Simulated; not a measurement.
**SnPt: all-electron results**

```yaml
crystal:
  lattice:
    - [4.10140, 0.00000, 0.00000]
    - [-2.05070, 3.55192, 0.00000]
    - [0.00000, 0.00000, 5.44050]
  atoms:
    - { symbol: Sn, position: [0.33333, 0.66667, 0.25000] }
    - { symbol: Sn, position: [0.66667, 0.33333, 0.75000] }
    - { symbol: Pt, position: [0.00000, 0.00000, 0.00000] }
    - { symbol: Pt, position: [0.00000, 0.00000, 0.50000] }
```

Atoms are numbered in the order listed.

The cell is COD entry 1537667, as deposited and not checked against the literature; nothing was relaxed.

Spin–orbit coupling is left out, though it moves levels of the heavy atoms by tenths of an eV or more.

Methods: DFT, PBEsol, all-electron LAPW, scalar-relativistic; DFT, PBEsol, PAW with the program's default frozen-core files, scalar-relativistic.

For LAPW: a Γ-centred 9×9×6 k mesh, Fermi–Dirac smearing of 0.08 eV, basis error target 0.5 meV/atom, no spin polarisation. PAW takes a cutoff of 420 eV at this cell (files made with PBE, cores remade for this functional). The runs share mesh, smearing and spin set-up. Values come from LAPW unless marked.

- Pressure at this cell: 1.62 GPa
- Band gap: none: bands cross the Fermi level, a metal
- Stress xx, yy, zz (compression positive): 1.95, 1.95, 0.97 GPa
- Density of states at the Fermi level (0.2 eV bin): 1.46 states/eV per cell
- Löwdin charges (with 0.26 e of the cell spilling out of the atomic basis, so their sizes and signs hang on that basis): Sn1 -0.09, Pt3 0.22 e
- Bader charges (from the PAW run): Sn1 +0.89, Pt3 -0.89 e
- Volume per atom: 19.81 Å³

Of two timed runs behind this (inputs of 4 atoms), the shorter needed 28 s of wall time and the longer 91 s, on one thread of Intel Xeon 6975P-C (Granite Rapids). Launch command: `dft run input.yaml --threads 1 --pin off --max-ram 4096MiB --backend cpu --events-out ev --progress --plain --runs-dir out`. The hosts were shared with other jobs. The program was a development build.
